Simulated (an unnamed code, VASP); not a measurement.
# Cross-check of Si54HC54 (start site: H_i (antibonding, by C)) between VASP and the unnamed code

One calculation is typed for both programs; each brings its own data sets. How far apart do they land? The cell is taken from a series of runs on this material, whose earlier steps may have relaxed, scaled, displaced or heated it; both programs get it as it stands.

Program: the unnamed code. Level of theory: plane waves, with VASP 6.6.1 beside it; r2SCAN. Results are calculated unless marked as measured.

### Step 1. Starting point

The cell holds 109 atoms: 54 Si, 54 C and 1 H. Cell: a = 9.375 Å, b = 9.375 Å, c = 15.334 Å, α = 90.0°, β = 90.0°, γ = 120.0°. It derives from SiC (SiC (P6_3mc)). Nearest the centre at fractional (0.491, 0.509, 0.566): H109 at 1.11 Å, C83 at 1.23 Å, Si29 at 1.93 Å, Si53 at 1.93 Å, C89 at 2.31 Å, C65 at 2.31 Å, C81 at 2.36 Å, Si27 at 2.43 Å.

### Step 2. The unnamed code: single point, r2SCAN

The unnamed code runs on its PAW soft_1 files.

A single point takes one fixed geometry, so differences don't come from the geometry; what else differs is listed under the comparison.

input.yaml reads:

```yaml
crystal:
  checkpoint: "../q0_M1.relax.run"
  host: checkpoint
basis:
  ecutwfc: 500
  xc_grid: 2
hamiltonian:
  xc: r2scan
  pseudopotentials: { kind: paw, paw: { folder: soft_1 } }
kpoints:
  mp_grid: { grid: [2, 2, 2], shift: [0.5, 0.5, 0.5] }
magnetization:
  spin_polarized: true
  initial_magnetization: 1
  spin_locking: { lock_magnetization: hard }
scf:
  occupations: { method: fermi_dirac, width: 0.01 }
  max_iter: 80
output:
  forces: true
  eigenvalues: true
  charged_corrections:
    epsilon: [7.09, 7.09, 7.35]
    static_epsilon: [10.43, 10.43, 10.95]
    defect_position: [0.490717, 0.509283, 0.565909]
  eigenstates: { localisation: true }
  populations: true
  efg: {}
checkpoint:
  read: "../q0_M1.relax.run"
  write: "../q0_M1.point.run"
  compress: false
  write_wavefunctions: false
  write_every: 100000
```

The run is started by

```sh
dft run input.yaml --threads 8 --pin off --max-ram 15073MiB --backend cpu --events-out ev --progress --plain --runs-dir out
```

Numbers of over 12 decimals in the logs are rounded to 6 here.

The log of the run:

```text
Warning: This run holds its total moment fixed (magnetization.spin_locking.lock_magnetization: hard) and mixes its density by anderson or broyden (scf.mixing.algorithm, typed or taken by auto). Slabs with a fixed moment have converged under broyden above another state at the same moment, at the default mixing steps and at smaller ones, and under scf.lower_state_search: standard, light or off a state that such a mixer [...]
crystal.checkpoint: the structure is that of <dir>, a `relax` run, at its step 18: its result, under r2scan at a charge of 0 e; 109 atoms read, 0 with a starting moment; crystal.structure_sha256 for this input is
Engine: dft, aarch64-unknown-linux-gnu
Pseudopotentials: kind: paw
Pseudopotential: Si, paw, valence charge 4, recommended cutoff 500 eV (meta_gga), soft_1/Si.paw
Pseudopotential: C, paw, valence charge 4, recommended cutoff 500 eV (meta_gga), soft_1/C.paw
Pseudopotential: H, paw, valence charge 1, recommended cutoff 500 eV (meta_gga), soft_1/H.paw
Functional definition: r2SCAN
  parameter k0 = 0.174
  parameter k1 = 0.065
  parameter a1 = 4.9479
  exchange = r2scan_x(k0 = k0, k1 = k1, a1 = a1)
  correlation = r2scan_c
Crystal: 109 atoms, lattice volume = 1167.076 Å³
Basis set: ecut = 500 eV, 29623 PW (Γ), exchange–correlation on 144×144×240 points (8 copies of the dense FFT grid, shifted against one another)
Bands: 326, of which v1, the nominal top of the filled ones, is band 217 counted from 1 (216 counted from 0)
Symmetry: 1 space group operations
Space group: P1 (ITA 1), of the structure as read, at distance tolerance 1.1e-4 Å
Magnetic group: BNS 1.1 (UNI 1), of the structure as read, at distance tolerance 1.1e-4 Å
k-points: 4 of 8 (time reversal used)
Non-local potential: Si, projectors of the file, l = 0: 2, l = 1: 2, l = 2: 1
Non-local potential: C, projectors of the file, l = 0: 2, l = 1: 2, l = 2: 1
Non-local potential: H, projectors of the file, l = 0: 2, l = 1: 1
PAW form: soft (Blöchl's): semilocal exchange-correlation on the pseudo side does not see the compensation charge
PAW frozen core: Si, regenerated for the run's functional (the file was generated under x = pbe(κ = 0.804, μ = 0.219515), c = pbe(β = 0.066725))
PAW frozen core: C, regenerated for the run's functional (the file was generated under x = pbe(κ = 0.804, μ = 0.219515), c = pbe(β = 0.066725))
PAW one-centre angular grid: Si, 302 points (default); XC on 160 Gauss nodes
PAW one-centre angular grid: C, 302 points (default); XC on 219 of its mesh's 2255 points in the sphere
PAW one-centre angular grid: H, 302 points (default); XC on 160 Gauss nodes
Initial density: read from a saved state, or passed on in memory by an earlier SCF of this step, an earlier step, the calling program or the single point that the run made first
Stability of the state it starts from, as read at its close in the collinear treatment: not read, because the mixer in use, unlike msr1, does not test its closes by its own steps (another_mixer); its run was given moments
Starting moments: Σ|m| = 1 μB on 109 of 109 sites; this step starts from the density that it was given
Initial wavefunctions: pseudopotential atomic-orbital guess — the wavefunctions supplied were not used: k-point sampling differs
Functional: x = r2scan, c = r2scan; τ floored in thin density (d = 2e-4 eV/Å³)
iter 1 solved again at ethr=1.70e-5 eV; its pass at ethr=3.10e-3 eV (dr2=7.36e-2 eV) is discarded
SCF iter   1: F=—  HF=-48143.622671 eV  |F-HF|=—  |Δ(HF+E_count)|=         —  Δρ=1.50e-3 (↑1.48e-3 ↓1.50e-3)  dr2=7.19e-2  dr2_τ=1.13e-3  dr2_m=2.30e-4  M=1.000 μB ∫|m|=1.151 μB  β_m=1.20  ethr=1.70e-5  ⟨swp⟩=7.1  Hψ=19413  notcnv=0
preconditioner: auto → Resta (q_TF=auto, 2.313 Å⁻¹)  ε∞=4.3  [insulator: Δε(μ)=1.009 eV  Ē_g=12.455 eV  σ=0.010 eV  W_gap=1.00  n_scr=244 (ndim 8)  ℏωp=22.6 eV  f_vac=0.000  D(μ)=0.00/eV (n_scr^D=0)  ε∞_Penn≈4.3]
spin=Collinear: Resta preconditioning applied to the charge; magnetization (m = ρ↑ − ρ↓) channel mixes plain (no charge-response kernel on spin).
SCF iter   2: F=—  HF=-48143.626337 eV  |F-HF|=—  |Δ(HF+E_count)|=   3.67e-3  Δρ=1.07e-3 (↑1.07e-3 ↓1.07e-3)  dr2=3.43e-2  dr2_τ=1.09e-4  dr2_m=5.47e-6  M=1.000 μB ∫|m|=1.147 μB  β_m=1.20  ethr=1.66e-5  ⟨swp⟩=2.0  Hψ=3476  notcnv=0  κ⁻¹=1.0e0(r=1)
[...]
k-point 3 ↓: bands = [... 213 lower, 8.5810, 8.6292, 8.7947, 11.3483, 11.5254, 11.8757, 12.1491, 12.2472, ... 105 higher]
--- Löwdin populations: 109 sites ---
  site symbol       q [e]    m [muB]
     0     Si      2.9621     0.0054
     1     Si      2.9586     0.0004
     2     Si      2.9707     0.0138
     3     Si      2.9733     0.0013
     4     Si      2.9798     0.0030
     5     Si      2.9740    -0.0002
     6      C      4.9569     0.0003
     7      C      4.9584     0.0015
     8      C      4.9478     0.0064
     9      C      4.9477     0.0003
    10      C      4.9446     0.0020
    11      C      4.9486     0.0046
    12     Si      2.9610     0.0013
    13     Si      2.9587     0.0004
    14     Si      2.9710     0.0130
    15     Si      2.9723     0.0004
    16     Si      2.9797     0.0029
    17     Si      2.9741    -0.0002
    18      C      4.9568     0.0004
    19      C      4.9584     0.0016
    20      C      4.9422     0.0016
    21      C      4.9476     0.0003
    22      C      4.9447     0.0019
    23      C      4.9502     0.0016
[...]
101     Si      2.9706     0.0021
   102      C      4.9588     0.0187
   103      C      4.9633    -0.0006
   104      C      4.9478     0.0064
   105      C      4.9477     0.0003
   106      C      4.9446     0.0020
   107      C      4.9485     0.0046
   108      H      0.8672    -0.0043
  spilling = 0.010143 (of n_electrons = 433.000000)
```

Wall time 4.1 min (8 threads of Arm Neoverse V2, shared host); peak memory 11 GiB.

### Step 3. VASP: single point, r2SCAN

The same cell, functional, mesh and smearing now go to VASP, with its own data sets.

Lines of VASP's logs that name or quote its potential files are left out.

INCAR reads:

```
SYSTEM = Si54HC54
PREC = Accurate
ENCUT = 580
EDIFF = 1E-06
NELM = 200
ISMEAR = -1
SIGMA = 0.01
LREAL = Auto
ALGO = Normal
METAGGA = R2SCAN
LASPH = .TRUE.
NBANDS = 292
ISPIN = 2
MAGMOM = 0 0 0 0 0 -0 0 0 0 0 0 0 0 0 0 0 0 0 0.01 0 0 0 0 0 0.01 0 0.07 0 0 0 0 0 0 0 0 0 0 0 0 0 0 0 0.01 0 0 0 0 0 0 0 0 0 0 0 -0 0 0 0 0 0 0 0 0 0 0 0 0.01 0 0 0 0 0 0.01 0 0.01 0 0 -0 0.01 -0 0.01 0 0.01 -0 0.01 0 0 0 0 0 0 0 0 0 -0 0 0.01 -0 0.01 0 0 -0 0.01 -0 0 0 0 0 0
LORBIT = 11
LWAVE = .FALSE.
LCHARG = .FALSE.
ISIF = 2
ISYM = 0
NUPDOWN = 1
GGA_COMPAT = .FALSE.
LMIXTAU = .TRUE.
```

POSCAR reads:

```
Si54HC54
1.0
    9.3745348521      0.0000000000      0.0000000000
   -4.6872674261      8.1185853306      0.0000000000
    0.0000000000      0.0000000000     15.3344823687
Si C H
54 54 1
Direct
    0.1106250606      0.2221240669      0.8330135359
    0.2204067877      0.1114304221      0.3312329013
    0.2212209425      0.1115706002      0.6660607981
[... 1 atom line left out ...]
    0.9989409041      0.0010099991      0.4989781836
[... 2 atom lines left out ...]
    0.2203485808      0.4455399232      0.3312698649
    0.2212823145      0.4446534211      0.6659374589
[... 1 atom line left out ...]
    0.9989414136      0.3344333141      0.4990525138
[... 3 atom lines left out ...]
    0.2215877059      0.7782706147      0.6659238678
[... 1 atom line left out ...]
    0.9988161523      0.6676455670      0.4988285210
[... 1 atom line left out ...]
    0.4436115532      0.2214171798      0.8356583178
[... 1 atom line left out ...]
    0.5551047574      0.1115548888      0.6659123102
[... 1 atom line left out ...]
    0.3322984919      0.0011200364      0.4988328803
[... 1 atom line left out ...]
    0.4439244178      0.5559010993      0.8356331873
    0.5543486649      0.4455523984      0.3309622105
    0.5552384545      0.4445737847      0.7091003223
[... 1 atom line left out ...]
    0.3279016863      0.3321257406      0.4947861860
[... 2 atom lines left out ...]
    0.5543868672      0.7795795435      0.3312606254
    0.5552219435      0.7786100169      0.6659373985
[... 1 atom line left out ...]
    0.3324000072      0.6675633915      0.4988041999
[... 5 atom lines left out ...]
    0.6655284761      0.0010223493      0.4990527977
[... 1 atom line left out ...]
    0.7784013071      0.5562432716      0.8356529355
[... 1 atom line left out ...]
    0.8883018111      0.4447593530      0.6659024401
[... 1 atom line left out ...]
    0.6675547858      0.3323666241      0.4948963642
[... 2 atom lines left out ...]
    0.8884731460      0.7794912312      0.3312265443
    0.8883135797      0.7786698022      0.6660623450
[... 1 atom line left out ...]
    0.6678474834      0.6720640568      0.4947504554
[... 3 atom lines left out ...]
    0.1108810819      0.2227063674      0.7077731891
[... 1 atom line left out ...]
    0.2218830318      0.1126989117      0.5406993012
[... 3 atom lines left out ...]
    0.1106887856      0.5557295519      0.7075290259
[... 1 atom line left out ...]
    0.2219134947      0.4450263021      0.5406785157
[... 5 atom lines left out ...]
    0.2213717806      0.7785718145      0.5408225001
[... 3 atom lines left out ...]
    0.4402988782      0.2153547082      0.7101290406
[... 1 atom line left out ...]
    0.5548242111      0.1127618376      0.5406842000
[... 2 atom lines left out ...]
    0.3298432633      0.3335058445      0.3709102034
    0.4408301339      0.5590509769      0.7102392240
[... 1 atom line left out ...]
    0.5545490674      0.4454339962      0.5227300108
[... 2 atom lines left out ...]
    0.3321275334      0.6678368695      0.3734608415
    0.4441275361      0.8891813348      0.7075303893
[... 1 atom line left out ...]
    0.5549364206      0.7780496998      0.5406725926
[... 8 atom lines left out ...]
    0.6662496785      0.3336608308      0.3710112229
    0.7845059885      0.5596077180      0.7101268147
[... 1 atom line left out ...]
    0.8871564635      0.4451016317      0.5406844881
[... 2 atom lines left out ...]
    0.6664179749      0.6700658005      0.3708904050
    0.7771416277      0.8889779943      0.7077650210
[... 1 atom line left out ...]
    0.8872999796      0.7781070530      0.5406947873
[... 1 atom line left out ...]
    0.5542378611      0.4460442926      0.5937985511
```

KPOINTS reads:

```
Points of the shifted mesh
8
Reciprocal
 0.2500000000  0.2500000000  0.2500000000 1
 0.2500000000  0.2500000000  0.7500000000 1
 0.2500000000  0.7500000000  0.2500000000 1
 0.2500000000  0.7500000000  0.7500000000 1
 0.7500000000  0.2500000000  0.2500000000 1
 0.7500000000  0.2500000000  0.7500000000 1
 0.7500000000  0.7500000000  0.2500000000 1
 0.7500000000  0.7500000000  0.7500000000 1
```

PAW data sets: Si, C and H (PBE family, release 64).

The run is started by

```sh
export OMP_NUM_THREADS=3
mpirun -np 1 vasp_std
```

The log of the run:

```text
[banner, memory and clock lines left out]
running    1 mpi-ranks, on    1 nodes
[...]
Offloading initialized ...    1 GPUs detected
[...]
|                                                                             |
|               ----> ADVICE to this user running VASP <----                  |
|                                                                             |
|     You enforced a specific xc type in the INCAR file but a different       |
|     [... a line on the potential file left out ...]
|     I HOPE YOU KNOW WHAT YOU ARE DOING!                                     |
|                                                                             |

 LDA part: xc-table for (None), standard interpolation
 POSCAR, INCAR and KPOINTS ok, starting setup
[...]
entering main loop
       N       E                     dE             d eps       ncg     rms          rms(c)
DAV:   1     0.120426841904E+04    0.12043E+04   -0.21589E+05  9344   0.151E+03
DAV:   2    -0.102947112383E+04   -0.22337E+04   -0.21039E+04 11360   0.253E+02
DAV:   3    -0.119678819097E+04   -0.16732E+03   -0.16541E+03 11424   0.639E+01
DAV:   4    -0.120090525073E+04   -0.41171E+01   -0.40960E+01 11280   0.108E+01
[...]
DAV:  15    -0.104300028777E+04   -0.74706E-05   -0.10455E-05 11344   0.634E-03    0.104E-02
DAV:  16    -0.104300028461E+04    0.31606E-05   -0.14605E-06  6320   0.264E-03    0.472E-03
DAV:  17    -0.104300028525E+04   -0.64086E-06   -0.96480E-07  6144   0.176E-03
   1 F= -.10430003E+04 E0= -.10430003E+04  d E =-.149121E-12  mag=     0.9976
```

Parts of OUTCAR (step 3):

```text
  energy  without entropy=    -1043.0002852480  energy(sigma->0) =    -1043.00028525

 magnetization (x)
# of ion       s       p       d       tot
------------------------------------------
    1        0.000   0.001   0.000   0.002
    2        0.000   0.000   0.000   0.000
    3        0.001   0.004   0.000   0.005
    4        0.000   0.001   0.000   0.001
    5        0.000   0.001   0.000   0.001
    6        0.000  -0.000   0.000  -0.000
[...]
107        0.001   0.000   0.000   0.001
  108        0.001   0.002   0.000   0.003
  109       -0.003   0.006   0.000   0.003
--------------------------------------------------
tot          0.082   0.294   0.000   0.377
```

The run ends at a pressure of -8.45 GPa, with forces up to 0.13 eV/Å.

### Step 4. Differences

Known differences besides the potentials themselves: VASP starts from the moments at which the unnamed code ended; VASP keeps PBE cores, the unnamed code makes them for the functional; the cutoff is 500 eV in the unnamed code and 580 eV in VASP (PREC = Accurate, projectors in real space); site moments are counted in spheres of each program's own size. Total energies have different zeros and are not compared.

The two programs side by side:

| quantity | unnamed code | VASP | difference |
| --- | --- | --- | --- |
| total moment, fixed by the input (μB) | 1.00 | 1.00 | 0.00 |
| moment on Si27 (μB) | 0.07 | 0.17 | -0.10 |

Forces on 9 of the 109 atoms, those with the largest forces and the largest differences (eV/Å; atoms numbered as in POSCAR):

| atom | unnamed code x, y, z | VASP x, y, z |
| --- | --- | --- |
| Si13 | 0.076, -0.042, 0.079 | 0.080, -0.045, 0.079 |
| Si53 | 0.028, -0.042, 0.018 | 0.025, -0.051, 0.023 |
| C67 | -0.059, 0.078, -0.047 | -0.058, 0.078, -0.044 |
| C69 | -0.009, 0.007, -0.100 | -0.008, 0.007, -0.100 |
| C73 | -0.097, 0.010, -0.054 | -0.096, 0.009, -0.051 |
| C75 | -0.014, 0.095, 0.046 | -0.014, 0.093, 0.041 |
| C83 | -0.041, 0.024, -0.047 | -0.040, 0.023, -0.119 |
| C99 | -0.089, -0.044, 0.044 | -0.087, -0.043, 0.039 |
| H109 | -0.006, 0.003, -0.022 | -0.007, 0.003, 0.044 |

The forces differ by 5.9 meV/Å r.m.s., which is 16.8 % of the r.m.s. force of 0.035 eV/Å (both taken over all components). The total moments and the pattern agree; the site moments differ because the programs count them in spheres of different size.

### Step 5. What came out

- r.m.s. force difference (single point, r2SCAN): 5.9 meV/Å

In words: The r.m.s. force difference is 5.9 meV/Å (single point, r2SCAN), within the 12 meV/Å picked in this series as the mark of a large difference. Such differences can come from data sets, numerical settings and the points named under the comparisons, not from the functional's error against experiment.

[Lines on the potential files, build, host, timing and source positions are cut from VASP's logs without a mark.]

[Logs are printed without paths, hosts, clocks, repeated set-up lines and the standing remarks that a program may print on its own settings, such as how far it seeks lower states.]

[Hosts, paths, dates, database ids (printed as entryN), source tags and the programs' standing remarks are cut or masked in the printed files.]

[VASP runs that did not converge can be left out without a line of their own.]
